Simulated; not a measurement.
# Fixed-spin-moment curve of FeAgS2

We look at FeAgS2: an experimental structure (space group I-42d), with 8 atoms per cell. Sizeable forces remain on the atoms, so the positions aren't those of the computed minimum. Source: COD entry 9004979; it may be a high-temperature, high-pressure or metastable form.

```yaml
crystal:
  lattice:
    - [-2.71855, 2.71855, 5.42395]
    - [2.71855, -2.71855, 5.42395]
    - [2.71855, 2.71855, -5.42395]
  atoms:
    - { symbol: Ag, position: [0.00000, 0.00000, 0.00000] }
    - { symbol: Ag, position: [0.75000, 0.25000, 0.50000] }
    - { symbol: Fe, position: [0.50000, 0.50000, 0.00000] }
    - { symbol: Fe, position: [0.25000, 0.75000, 0.50000] }
    - { symbol: S, position: [0.37500, 0.41070, 0.53570] }
    - { symbol: S, position: [0.58930, 0.12500, 0.96430] }
    - { symbol: S, position: [0.87500, 0.83930, 0.46430] }
    - { symbol: S, position: [0.16070, 0.62500, 0.03570] }
```

Numbers behind element symbols give the atom's place in this list.

Theory: DFT, PBE+U, PAW, plane waves, scalar-relativistic.

| Item | Value |
| --- | --- |
| Hubbard term (Dudarev form) | U − J = 5.3 eV on Fe d, on Löwdin-orthonormalised all-electron atomic orbitals |
| Plane-wave cutoff | 420 eV |
| k-point mesh | 4×4×5 (Γ-centred) |
| Occupations | Fermi–Dirac smearing, 0.02 eV |

Site moments are integrals over atomic spheres and don't add up to the total.

A static U favours moments and orbital order; the result depends on U and need not be the measured state.

For a metal this mesh leaves errors of several meV/atom. The mesh has less symmetry than the lattice, which lowers the symmetry of the run.

Each run fixes N↑ − N↓ and starts with that moment spread in parallel over the Fe atoms; no search for lower states follows. Energies are free energies per cell above the lowest run, the runs with a free moment included. A row is the solution that its start led to, not a proven minimum at that M. The run at M = 0 starts without moments and gives the spin-unpolarised solution; a state with cancelling moments wasn't tried, and may lie lower. The program warns that the SCF threshold is loose for stress, so pressures can be off by 0.1 GPa or more.

The run at M = 6.00 μB took 40 s on 2 threads of Arm Neoverse V2 (shared host), peak memory 0.77 GiB.

```json
{"fixed M (μB/cell)": "0.00", "F − F(lowest) (meV/cell)": "4807", "moments of Ag1 Ag2 Fe3 Fe4 S5 S6 S7 S8 (μB)": "0.00 0.00 0.00 0.00 0.00 0.00 0.00 0.00", "absolute moment (μB)": "0.00", "pressure (GPa)": "0.8"}
{"fixed M (μB/cell)": "2.00", "F − F(lowest) (meV/cell)": "1926", "moments of Ag1 Ag2 Fe3 Fe4 S5 S6 S7 S8 (μB)": "-0.22 -0.22 2.01 2.01 -0.34 -0.34 -0.34 -0.34", "absolute moment (μB)": "6.96", "pressure (GPa)": "3.9"}
{"fixed M (μB/cell)": "4.00", "F − F(lowest) (meV/cell)": "1629", "moments of Ag1 Ag2 Fe3 Fe4 S5 S6 S7 S8 (μB)": "-0.16 -0.16 2.60 2.60 -0.24 -0.24 -0.24 -0.24", "absolute moment (μB)": "7.43", "pressure (GPa)": "5.2"}
{"fixed M (μB/cell)": "6.00", "F − F(lowest) (meV/cell)": "0", "moments of Ag1 Ag2 Fe3 Fe4 S5 S6 S7 S8 (μB)": "-0.14 -0.14 3.19 3.19 -0.14 -0.14 -0.14 -0.14", "absolute moment (μB)": "8.11", "pressure (GPa)": "8.0"}
{"fixed M (μB/cell)": "8.00", "F − F(lowest) (meV/cell)": "302", "moments of Ag1 Ag2 Fe3 Fe4 S5 S6 S7 S8 (μB)": "0.07 0.07 3.33 3.33 0.05 0.05 0.05 0.05", "absolute moment (μB)": "8.14", "pressure (GPa)": "8.8"}
{"fixed M (μB/cell)": "10.00", "F − F(lowest) (meV/cell)": "929", "moments of Ag1 Ag2 Fe3 Fe4 S5 S6 S7 S8 (μB)": "0.15 0.15 3.69 3.69 0.23 0.23 0.23 0.23", "absolute moment (μB)": "10.00", "pressure (GPa)": "9.4"}
```

The lowest fixed-moment run is the one at M = 6.00 μB (0 meV). With the constraint released: “parallel moments, free total moment [Fe3 4.00, Fe4 4.00 μB]” ends at 6.00 μB, 0 meV; “parallel moments scaled by 0.1, free total moment [Fe3 0.40, Fe4 0.40 μB]” ends at 6.00 μB, 0 meV. No free run was started from opposed moments. At M = 2.00, 4.00 μB the absolute moment far exceeds M, as opposite spins partly cancel within or between atoms, so the M = 0 row needn't join the others. The run at M = 4.00 μB reads as a possible saddle point, so a lower state may exist there. The k-mesh has less symmetry than the lattice, and differences of a few meV aren't converged.
